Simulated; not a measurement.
Crystal: WO3.

```
W O
1.0
     7.29800    0.00000    0.00000
    -3.64900    6.32025    0.00000
     0.00000    0.00000    3.89900
W O
3 9
Direct
  0.00000 0.50000 0.00000
  0.50000 0.50000 0.00000
  0.50000 0.00000 0.00000
  0.42400 0.21200 0.00000
  0.21200 0.78800 0.00000
  0.78800 0.57600 0.00000
  0.57600 0.78800 0.00000
  0.78800 0.21200 0.00000
  0.21200 0.42400 0.00000
  0.00000 0.50000 0.50000
  0.50000 0.50000 0.50000
  0.50000 0.00000 0.50000
```

| Item | Value |
| --- | --- |
| Program | unnamed code |
| Task | relaxation of cell and atoms |
| Functional | PBEsol |
| Potentials or basis | built-in PAW |
| Cutoff | 420 eV (not typed: the program's choice for these potentials) |
| k mesh | 3 × 3 × 5 |
| Occupations | fermi-dirac, width 0.05 eV |
| Spin | no spin polarisation |
| Hubbard terms | W d U = 6 eV |

At the start: volume 14.99 Å³/atom.

**Question.** Where does the relaxation end?

**Answer.** It ends after 6 steps; space group P6/mmm (No. 191, to 0.05 Å).

Step by step:
| step | energy change (eV) | largest force (eV/Å) | volume (Å³) |
| --- | --- | --- | --- |
| 1 | 0.0000 | 0.0874 | 179.84 |
| 2 | -0.2678 | 0.0598 | 179.76 |
| 3 | -0.2685 | 0.0036 | 179.83 |
| 4 | -0.2731 | 0.0037 | 179.83 |
| 5 | -0.2731 | 0.0004 | 179.85 |
| 6 | -0.2729 | 0.0004 | 179.85 |

Final structure:
```xyz
12
Lattice="7.3916 0.0000 0.0000 -3.6958 6.4013 0.0000 0.0000 0.0000 3.8010" Properties=species:S:1:pos:R:3 pbc="T T T"
W    -1.8479    3.2006    0.0000
W     1.8479    3.2006    0.0000
W     3.6958    0.0000    0.0000
O     2.3764    1.3720    0.0000
O    -1.3194    5.0293    0.0000
O     3.6958    3.6572    0.0000
O     1.3194    5.0293    0.0000
O     5.0151    1.3720    0.0000
O     0.0000    2.7441    0.0000
O    -1.8479    3.2006    1.9005
O     1.8479    3.2006    1.9005
O     3.6958    0.0000    1.9005
```

Caveat: the plane-wave basis is chosen anew once the cell has moved, so the energies of steps on either side of that aren't comparable; the pressure holds a Pulay correction of +0.6 GPa for the finite cutoff; the PAW data sets come from PBE, with cores solved anew for the run's functional, which leaves a small shift of forces and pressure.

A run of the PBEsol+U cell relaxation behind this (12 atoms in its input) took 18 s (wall time) on 4 threads of Arm Neoverse V1, with a peak memory of 0.61 GiB. The command was `dft run input.yaml --threads 4 --pin off --max-ram 11264MiB --backend cpu --events-out ev --progress --plain --runs-dir out`. The host was shared, so the time is rough. The program was a development build.
